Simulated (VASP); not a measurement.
Crystal: Ti3Sn.

```
CELL_PARAMETERS angstrom
0.00000 3.30520 3.30520
3.30520 0.00000 3.30520
3.30520 3.30520 0.00000
ATOMIC_POSITIONS crystal
Sn 0.50000 0.50000 0.50000
Ti 0.00000 0.00000 0.00000
Ti 0.25000 0.25000 0.25000
Ti 0.75000 0.75000 0.75000
```

Measurements of this composition are mostly on another form, of space group No. 194.

```yaml
Program: VASP 6.6.1
Task: single point
Functional: PBEsol
Potentials_or_basis: VASP PAW PBE potentials, release 64 (Sn_d, Ti_sv)
Cutoff: 520 eV
k_mesh: 7 × 7 × 7
Occupations: fermi-dirac, width 0.05 eV
Spin: no spin polarisation
```

On this cell: pressure -5.3 GPa; largest force zero by symmetry; band gap on the k mesh none (metal or under the smearing width).

The same run follows on a disturbed copy (atoms moved at random, drawn with an rms of 0.05 Å):

```
CELL_PARAMETERS angstrom
0.00000 3.30520 3.30520
3.30520 0.00000 3.30520
3.30520 3.30520 0.00000
ATOMIC_POSITIONS crystal
Sn 0.49800 0.49718 0.48806
Ti 0.00255 0.00342 0.00526
Ti 0.26602 0.25099 0.23679
Ti 0.75808 0.74415 0.74440
```

What does the disturbed cell give?

The energy (extrapolated to zero smearing) moves by +8.5 meV/atom; pressure -5.0 GPa; largest force 0.622 eV/Å; band gap on the k mesh none (metal or under the smearing width).

Forces in eV/Å, atoms in the order of the input:
```
Sn   0.113  0.466  0.397
Ti  -0.252 -0.062  0.046
Ti   0.046 -0.213 -0.338
Ti   0.092 -0.190 -0.105
```

Stress tensor (GPa, compression positive):
```
-5.00  0.71  0.02
 0.71 -4.98  0.09
 0.02  0.09 -5.06
```

Caveats: the PAW data sets were made with another functional, which shifts forces and pressure a little.

Of two timed runs behind this (PBEsol single point; inputs of 4 atoms), the shorter needed 42 s of wall time and the longer 5.5 min, on one MPI rank of Intel Xeon Platinum 8488C (Sapphire Rapids). Launch command: `mpirun -np 1 vasp_std > vasp.out`. The hosts were shared, so the times are rough.
